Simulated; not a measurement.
# Li2S: a single-point run

Aim: a sound single-point run of Li2S. The structure is shown as the input types it.

The COD entry's cell or inner coordinates are ideal or old and differ from later refinements, so a difference from it is no clean test against experiment.

Computed with an electronic-structure code (density functional or hybrid calculation with the settings of its input, plane waves (as first typed), unless a step's input says otherwise).

2 further runs of the same task are left out: 2 that didn't finish.

## Step 1: The structure to begin with

It takes space group Fm-3m (No. 225, cubic). Conventional cell: a = 5.691 Å, b = 5.691 Å, c = 5.691 Å, α = 90.00°, β = 90.00°, γ = 90.00°. Around Li (site symmetry -43m) lie 4 S at 2.46 Å. S (site symmetry m-3m) has 8 Li at 2.46 Å as nearest neighbours.

As a file:

```
Li S
1.0
     0.00000    2.84529    2.84529
     2.84529    0.00000    2.84529
     2.84529    2.84529    0.00000
Li S
2 1
Cartesian
  1.4226 1.4226 1.4226
  4.2679 4.2679 4.2679
  0.0000 0.0000 0.0000
```

## Step 2: Input and run

Input file input.yaml:

```yaml
crystal:
  lattice:
    - [0.0, 2.8452943747, 2.8452943747]
    - [2.8452943747, 0.0, 2.8452943747]
    - [2.8452943747, 2.8452943747, 0.0]
  atoms:
    - { symbol: Li, position: [0.25, 0.25, 0.25] }
    - { symbol: Li, position: [0.75, 0.75, 0.75] }
    - { symbol: S, position: [0.0, 0.0, 0.0] }
kpoints:
  mp_grid: { grid: [6, 6, 6] }
hamiltonian:
  xc: pbe
scf:
  occupations: { method: fixed }
  n_extra_bands: 4
  max_iter: 97
output:
  forces: true
  stress: true
  eigenvalues: true
basis:
  ecutwfc: 40
```

Command:

```bash
> dft run input.yaml --threads 4 --pin off --max-ram 3686MiB --backend cpu --events-out ev --progress --plain --runs-dir out
```

What happens when this is run?

The run converged and reported no error, with warnings (cutoff below recommended). It gives a pressure of -19 GPa, which is large.

In the input, basis.ecutwfc is 40. With so few plane waves the basis is incomplete by a wide margin. The potentials' recommended cutoff is 420 eV.

The test: delete basis.ecutwfc (the default then holds).

Run times: of two timed runs behind this (inputs of 3 atoms), the shorter took 0.17 s of wall time and the longer 0.32 s, on 4 threads of Arm Neoverse V1. For example: PBE single point, 0.32 s. The hosts were shared, and the program was a development build.
